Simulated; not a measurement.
Polymorphs of Hf

The calculation used DFT PBE, scalar-relativistic, plane waves, PAW. All cells share a 420 eV cutoff and Γ-centred k meshes spaced at most 0.3 Å⁻¹ (0.19 for metals, 2π included).

These are static lattice energies at zero pressure. Only the structures computed here compete, so a lower one can exist. The k mesh leaves about 4 meV/atom of noise in metals. Spin–orbit coupling is left out. No run is spin-polarised.

| # | started from | space group | atoms | V (Å³/atom) | ΔE (meV/atom) | gap on mesh (eV) |
| --- | --- | --- | --- | --- | --- | --- |
| 1 | database cell | P6_3/mmc (No. 194) | 2 | 22.5 | 0 | 0.00 |
| 2 | samarium (9R) type | R-3m (No. 166) | 3 | 22.6 | 32 | 0.00 |
| 3 | sites of a reported F cell, changed | R-3m (No. 166) | 4 | 22.6 | 43 | 0.00 |
| 4 | database cell | P6/mmm (No. 191) | 3 | 22.3 | 44 | 0.00 |
| 5 | dhcp type | P6_3/mmc (No. 194) | 4 | 22.7 | 51 | 0.00 |
| 6 | database cell | Fm-3m (No. 225) | 1 | 22.5 | 72 | 0.00 |
| 7 | sites of a reported O cell | P6_3/mmc (No. 194) | 4 | 23.3 | 154 | 0.00 |
| 8 | database cell | Im-3m (No. 229) | 1 | 22.3 | 178 | 0.00 |
| 9 | sites of a reported Ga cell | Cmcm (No. 63) | 2 | 23.8 | 201 | 0.00 |
| 10 | beta-tungsten (A15) type | Pm-3n (No. 223) | 8 | 22.5 | 247 | 0.00 |
| 11 | sites of a reported O cell, changed | Fmmm (No. 69) | 2 | 23.0 | 258 | 0.00 |
| 12 | alpha-gallium type, changed | I4/mmm (No. 139) | 2 | 24.6 | 300 | 0.00 |
| 13 | simple hexagonal type | P6/mmm (No. 191) | 1 | 23.3 | 472 | 0.00 |
| 14 | a random cell | P6_422 (No. 181) | 6 | 24.7 | 616 | 0.00 |
| 15 | beta-tin type | I4_1/amd (No. 141) | 2 | 23.3 | 660 | 0.00 |
| 16 | simple cubic type | Pm-3m (No. 221) | 1 | 24.7 | 1082 | 0.00 |
| 17 | alpha-boron type, changed | R-3m (No. 166) | 12 | 28.8 | 1209 | 0.00 |
| 18 | graphite type, changed | P6_3/mmc (No. 194) | 4 | 26.8 | 1384 | 0.00 |
| 19 | lonsdaleite type, changed | P6/mmm (No. 191) | 2 | 31.1 | 1734 | 0.00 |
| 20 | diamond type | Fd-3m (No. 227) | 2 | 35.1 | 2692 | 0.00 |

The lowest structure: Space group P6_3/mmc (No. 194), hexagonal, a = 3.205 Å, c = 5.068 Å. Hf is coordinated by 12 Hf at 3.14–3.20 Å.

```cif
data_structure
_symmetry_space_group_name_H-M 'P6_3/mmc'
_symmetry_Int_Tables_number 194
_cell_length_a 3.2046
_cell_length_b 3.2046
_cell_length_c 5.0685
_cell_angle_alpha 90.000
_cell_angle_beta 90.000
_cell_angle_gamma 120.000
_cell_volume 45.08
loop_
_atom_site_label
_atom_site_type_symbol
_atom_site_symmetry_multiplicity
_atom_site_Wyckoff_symbol
_atom_site_fract_x
_atom_site_fract_y
_atom_site_fract_z
_atom_site_occupancy
Hf1 Hf 2 c 0.33333 0.66667 0.25000 1
```

The second: Space group R-3m (No. 166), trigonal, a = 3.196 Å, c = 23.008 Å. Hf on Wyckoff site a (1 atom of the primitive cell) is coordinated by 12 Hf at 3.14–3.20 Å; Hf on Wyckoff site c (2 atoms of the primitive cell) has 12 Hf at 3.14–3.20 Å.

Time and hardware: 38 of the runs behind this (PBE cell relaxation) took 5.6 s to 7.2 min of wall time each (median 65 s), on 1 to 8 threads of various AMD EPYC, Arm Neoverse and Intel Xeon processors (where recorded). Some hosts were shared, so the times are rough. The program was a development build.
